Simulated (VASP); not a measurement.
# Mg3Sb2 (P-3m1) in VASP: a series of runs, part 2 of 2

VASP 6.6.1. Earlier steps stand in the parts before.

## Step 3: Relaxation of cell and atoms, optB86b-vdW

Input file INCAR:

```
SYSTEM = Mg3Sb2
PREC = Accurate
ENCUT = 600
EDIFF = 1E-6
ISMEAR = -1
SIGMA = 0.05
LREAL = .FALSE.
LASPH = .TRUE.
NELM = 80
ALGO = Fast
ISIF = 3
LWAVE = .FALSE.
LCHARG = .FALSE.
GGA = MK
LUSE_VDW = .TRUE.
AGGAC = 0.0
PARAM1 = 0.1234
PARAM2 = 1.0
IBRION = 2
NSW = 60
EDIFFG = -0.01
```

Input file KPOINTS:

```
Automatic mesh
0
G
  7 7 4
  0 0 0
```

Input file POSCAR:

```
Mg3Sb2
1.0
    4.5820000000      0.0000000000      0.0000000000
   -2.2910000000      3.9681284001      0.0000000000
    0.0000000000      0.0000000000      7.2440000000
Sb Mg
2 3
Direct
    0.6666666667      0.3333333333      0.7650000000
    0.3333333333      0.6666666667      0.2350000000
    0.0000000000      0.0000000000      0.0000000000
    0.6666666667      0.3333333333      0.3700000000
    0.3333333333      0.6666666667      0.6300000000
```

Potentials or basis: VASP PAW PBE potentials, release 64 (Sb, Mg).

Launch:

```console
$ cat potpaw_PBE.64/Sb/POTCAR potpaw_PBE.64/Mg/POTCAR > POTCAR
$ mpirun -np 1 vasp_std > vasp.out
```

OUTCAR:

```text
SYSTEM = Mg3Sb2
   PREC = Accurate
   ENCUT = 600
   EDIFF = 1E-6
   ISMEAR = -1
   LREAL = .FALSE.
   LASPH = .TRUE.
   NELM = 80
   ISIF = 3
   GGA = MK
   IBRION = 2
   NSW = 60
   EDIFFG = -0.01

 ion  position               nearest neighbor table
   1  0.667  0.333  0.765-   5 2.82   5 2.82   5 2.82   4 2.86   3 3.15   3 3.15   3 3.15
   2  0.333  0.667  0.235-   4 2.82   4 2.82   4 2.82   5 2.86   3 3.15   3 3.15   3 3.15
   3  0.000  0.000  0.000-   1 3.15   2 3.15   2 3.15   1 3.15   1 3.15   2 3.15
   4  0.667  0.333  0.370-   2 2.82   2 2.82   2 2.82   1 2.86   5 3.25   5 3.25   5 3.25
   5  0.333  0.667  0.630-   1 2.82   1 2.82   1 2.82   2 2.86   4 3.25   4 3.25   4 3.25

  LATTYP: Found a hexagonal cell.
 ALAT       =     4.5820000000
 C/A-ratio  =     1.5809690092

  Lattice vectors:

 A1 = (   4.5820000000,   0.0000000000,   0.0000000000)
 A2 = (  -2.2910000000,   3.9681284001,   0.0000000000)
[... 452 lines left out ...]
  band No.  band energies     occupation
      1      -5.8812      2.00000
      2      -4.6357      2.00000
      3      -0.4783      2.00000
      4       3.3357      2.00000
      5       3.3357      2.00000
      6       4.0334      1.99986
      7       4.0334      1.99986
      8       4.4340      1.66126
      9       5.5613      0.00000
     10       5.6991      0.00000
     11       7.5122      0.00000
     12       7.5122      0.00000
[... 331 lines left out ...]
 k-point    24 :       0.4286   -0.0000    0.5000
  band No.  band energies     occupation
      1      -4.6603      2.00000
      2      -4.5806      2.00000
      3      -0.3494      2.00000
      4      -0.0155      2.00000
      5       2.6066      2.00000
      6       2.6865      2.00000
      7       2.8435      2.00000
      8       2.8854      2.00000
      9       4.9309      0.00047
     10       5.8592      0.00000
     11       6.3164      0.00000
     12       6.8154      0.00000

 [... further k-points ...]

------------------------ aborting loop because EDIFF is reached ----------------------------------------

  FORCE on cell =-STRESS in cart. coord.  units (eV):
  Direction    XX          YY          ZZ          XY          YZ          ZX
  --------------------------------------------------------------------------------------
  -------------------------------------------------------------------------------------
  Total       -0.0154783     -0.0154783      0.0012967      0.0000000     -0.0000000     -0.0000000
  in kB       -0.1894450     -0.1894450      0.0158713      0.0000000     -0.0000000     -0.0000000
  external PRESSURE =      -0.1210063 kB  Pullay stress =       0.0000000 kB
[... 24 lines left out ...]
  energy  without entropy=       -6.8008789223  energy(sigma->0) =       -6.80126567

Total vdW correction in eV:      5.3001698

 reached required accuracy - stopping structural energy minimisation
```

What came out:

| Quantity | Value |
| --- | --- |
| Free energy | -6.8017 eV |
| Relaxed volume | 26.18 Å³/atom |
| Relaxed cell | a = 4.572 Å, b = 4.572 Å, c = 7.233 Å, α = 90.00°, β = 90.00°, γ = 120.00° |
| Space group after relaxing (to 0.05 Å) | P-3m1 (No. 164) |
| Energy gained by relaxing | 7.3 meV/atom |
| Ionic steps | 7 |
| Pressure after relaxing | 0.0 GPa |
| Largest force after relaxing | 0.006 eV/Å |
| Band gap on the k mesh | 0.25 eV, indirect (least direct gap 1.13 eV) |

Forces on the atoms (eV/Å):
```
Sb   0.000  0.000 -0.001
Sb   0.000  0.000  0.001
Mg   0.000  0.000  0.000
Mg   0.000  0.000  0.006
Mg   0.000  0.000 -0.006
```

Step by step:
```tsv
step	energy change (eV)	largest force (eV/Å)	pressure (GPa)	volume (Å³)
1	0.0000	0.4826	0.20	131.71
2	-0.0209	0.2859	-0.18	132.33
3	-0.0279	0.1012	-0.54	132.99
4	-0.0346	0.0510	-0.01	131.14
5	-0.0350	0.0341	0.17	130.56
6	-0.0364	0.0114	0.03	130.83
7	-0.0365	0.0056	-0.01	130.90
```

Final structure:
```cif
data_structure
_symmetry_space_group_name_H-M 'P 1'
_symmetry_Int_Tables_number 1
_cell_length_a 4.5715
_cell_length_b 4.5715
_cell_length_c 7.2326
_cell_angle_alpha 90.000
_cell_angle_beta 90.000
_cell_angle_gamma 120.000
_cell_volume 130.90
loop_
_atom_site_label
_atom_site_type_symbol
_atom_site_fract_x
_atom_site_fract_y
_atom_site_fract_z
_atom_site_occupancy
Sb1 Sb 0.66667 0.33333 0.77515 1
Sb2 Sb 0.33333 0.66667 0.22485 1
Mg1 Mg 0.00000 0.00000 0.00000 1
Mg2 Mg 0.66667 0.33333 0.36790 1
Mg3 Mg 0.33333 0.66667 0.63211 1
```

Levels at points of the mesh, in eV from the valence-band top:
| k point | band 6 | band 7 | band 8 | band 9 | band 10 | band 11 |
| --- | --- | --- | --- | --- | --- | --- |
| (0.00, 0.00, 0.00) | -0.40 | -0.40 | 0.00 | 1.13 | 1.27 | 3.08 |
| (0.00, 0.00, 0.50) | -0.78 | -0.74 | -0.74 | 1.82 | 1.89 | 2.73 |

Caveat: the PAW data sets were made with another functional, which shifts forces and pressure a little; spin-orbit coupling is left out, which moves the levels of the heavy elements; an odd mesh through Γ misses points on the zone boundary, where band edges often lie.
